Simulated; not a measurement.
BaGaSi (P-6m2)

These are results of DFT PBE, scalar-relativistic, plane waves, PAW, not measurements.

Cutoff 420 eV; k points 12×12×8 on the computed 3-atom cell (Γ-centred); Gaussian smearing, width 0.10 eV; no spin polarisation.

The structure is relaxed at this level of theory with its symmetry kept. Whether it is the stable form of this composition wasn't checked.

```cif
data_structure
_symmetry_space_group_name_H-M 'P-6m2'
_symmetry_Int_Tables_number 187
_cell_length_a 4.2702
_cell_length_b 4.2702
_cell_length_c 5.1362
_cell_angle_alpha 90.000
_cell_angle_beta 90.000
_cell_angle_gamma 120.000
_cell_volume 81.11
loop_
_atom_site_label
_atom_site_type_symbol
_atom_site_symmetry_multiplicity
_atom_site_Wyckoff_symbol
_atom_site_fract_x
_atom_site_fract_y
_atom_site_fract_z
_atom_site_occupancy
Ba1 Ba 1 a 0.00000 0.00000 0.00000 1
Ga1 Ga 1 d 0.33333 0.66667 0.50000 1
Si1 Si 1 f 0.66667 0.33333 0.50000 1
```

(1) Formation energy from the elements' standard states (uncorrected)?

(2) Density of states at the Fermi level?

(3) Bader charges (e)?

Spin-orbit coupling is left out, which matters for the bands of heavy elements.

Answers

(1) -0.464 eV/atom.

(2) 1.41 states/eV per cell.

(3) Ba (1 in the cell) 1.10, Ga (1 in the cell) -0.34, Si (1 in the cell) -0.77.

Timing: 4 timed runs behind this needed 1.4 to 74 s of wall time each, on one thread (processor not recorded). Among them: PBE single point, 74 s. The program was a development build.
